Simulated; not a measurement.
The system is NbRu.

```xyz
2
Lattice="3.1840 0.0000 0.0000 0.0000 3.1840 0.0000 0.0000 0.0000 3.1840" Properties=species:S:1:pos:R:3 pbc="T T T"
Ru    1.5920    1.5920    1.5920
Nb    0.0000    0.0000    0.0000
```

Base run:

| Item | Value |
| --- | --- |
| Program | unnamed code |
| Functional | LDA |
| Potentials or basis | built-in PAW |
| Cutoff | 420 eV (not typed: the program's choice for these potentials) |
| k mesh | 8 × 8 × 8 |
| Occupations | fermi-dirac, width 0.05 eV |
| Spin | no spin polarisation |

Its results: band gap on the k mesh none (metal or under the smearing width); pressure -14.2 GPa.

The run is repeated on the same cell with these changes: functional from LDA to PBE. What comes out?

Band gap on the k mesh none (metal or under the smearing width); pressure -2.1 GPa.

PBE binds less tightly than LDA, so the same cell stands under more pressure.

Caveats: the PAW data sets come from PBE, with cores solved anew for the run's functional, which leaves a small shift of forces and pressure (some runs).

Wall-clock times with 2 atoms in the input: PBE band structure, 1.6 s; LDA band structure, 2 s. They ran on 2 threads of Arm Neoverse V1. This isn't a like-for-like benchmark. The hosts were shared, and the program was a development build.
